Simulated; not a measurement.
Computed with DFT PBE, scalar-relativistic, plane waves, PAW. Settings: cutoff 420 eV, Γ-centred meshes spaced at most about 0.3 Å⁻¹ (2π included), Gaussian smearing. No spin polarisation.

All energies are static (0 K, no zero-point motion).

Two relaxed structures of MgI₂:

A.

```
Mg I
1.0
     4.20763    0.00000    0.00000
    -2.10382    3.64392    0.00000
     0.00000    0.00000    7.87390
Mg I
1 2
Direct
  0.00000 0.00000 0.00000
  0.33333 0.66667 0.78755
  0.66667 0.33333 0.21245
```

B.

```
Mg I
1.0
     4.39934    0.00000    0.00000
    -0.00176    4.40070    0.00000
    -1.13363   -1.59565   15.99246
Mg I
2 4
Direct
  0.59502 0.35908 0.74644
  0.40498 0.64092 0.25356
  0.12219 0.39694 0.85176
  0.87782 0.60306 0.14824
  0.56818 0.82093 0.64116
  0.43182 0.17907 0.35884
```

Question: Which is lower in energy, and by how much?

Answer: A is lower, by 40 meV/atom. A has the cadmium iodide type, space group P-3m1 (No. 164), 40.2 Å³/atom and a gap of 3.63 eV on its mesh; B has space group P-1 (No. 2), 51.6 Å³/atom and a gap of 3.34 eV. Counting I atoms around Mg (those within 1.25 times the shortest such distance or 1.15 times the sum of covalent radii), A has Mg 6 and B has Mg 4. In A, around Mg lie 6 I at 2.95 Å; around I lie 3 Mg at 2.95 Å. In B, Mg is surrounded by 4 I at 2.77 Å; I on its first site is surrounded by 2 Mg at 2.77 Å; around I on its second site lie 2 Mg at 2.77 Å. Origin: A, reached from a measured cell (COD), among other starts; B, invented, then shaken at random and relaxed again. Checks on B: unstable against strain, though with phonons real on a 2×2×1 q mesh, imaginary between its points (to 15i cm⁻¹, which can come from the interpolation).

No dispersion correction is applied, so the spacing and binding between layers, chains or molecules are poorly described (P-3m1, P-1), and this can change margins and order among such cells. Spin–orbit coupling, which can matter for I, is left out. Kohn–Sham gaps at this level usually fall short of measured ones. The missing spin–orbit coupling can work the other way here. Cells relaxed within their symmetry can be saddle points.
